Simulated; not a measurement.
Computed with DFT PBE, scalar-relativistic, plane waves, PAW. All cells share a 420 eV cutoff and Γ-centred k meshes spaced at most about 0.3 Å⁻¹ (about 0.25 or finer for metals, 2π included). Collinear spin in cells that started with moments and kept them past the coarse steps, no spin elsewhere.

All energies are static (0 K, no zero-point motion).

Two relaxed structures of CrB₄:

1. (no spin)

```
Cr B
1.0
     3.62014    0.00000    0.00000
     0.00000    3.62014    0.00000
     0.00000    0.00000    3.56263
Cr B
1 4
Direct
  0.00000 0.00000 0.00000
  0.75235 0.75235 0.50000
  0.24765 0.24765 0.50000
  0.24765 0.75235 0.50000
  0.75235 0.24765 0.50000
```

2. (site moments Cr 1.9 μB)

```
Cr B
1.0
     2.63484   -3.09812    0.00000
     2.63484    3.09812    0.00000
     0.00000    0.00000    3.62660
Cr B
1 4
Direct
  0.50000 0.50000 0.00000
  0.44851 0.18539 0.50000
  0.55149 0.81461 0.50000
  0.18539 0.44851 0.50000
  0.81461 0.55149 0.50000
```

Question: Which is lower in energy, and by how much?

Answer: Cell 2 is lower, by 0.40 eV/atom. Cell 1 has space group P4/mmm (No. 123), 9.3 Å³/atom and no gap on its mesh; cell 2 has space group Cmmm (No. 65), 11.8 Å³/atom and no gap. Cell 1 and cell 2 both hold B–B nets. Their magnetic states differ too, which can make part of the margin. The lower one is the more open, so pressure narrows the difference. Even the lower one lies +0.70 eV/atom against the reference forms of the elements (uncorrected), so neither is stable at this level. In cell 1, around Cr lie 8 B at 2.19 Å; around B lie 4 B at 1.79–1.83 Å and 2 Cr at 2.19 Å. In cell 2, Cr is surrounded by 8 B at 2.21 Å; around B lie 2 B at 1.63 Å, 1 B at 1.93 Å and 2 Cr at 2.21 Å. Both come from invented guesses. A third cell relaxed alike, in Immm (a measured cell (COD)), lies 1.00 eV/atom below the lower of the two.

Another magnetic order may lie lower. Trial moments died out on the coarse mesh in P4/mmm; another magnetic start might hold. Cells relaxed within their symmetry can be saddle points; a later kick test found a lower structure for CrB4 P4/mmm.

Wall time of the runs with 5 atoms in the input, where recorded: PBE single point, 3.9 s; PBE cell relaxation (3 runs), 15 to 83 s each. They ran on one thread of AMD EPYC 9R45 (Zen 5). Launch command: `dft run input.yaml --threads 1 --pin off --max-ram 2560MiB --backend cpu --events-out ev --progress --plain --runs-dir out`. The times give a sense of scale, and aren't a controlled comparison. The hosts were shared, so the times are rough. The program was a development build.
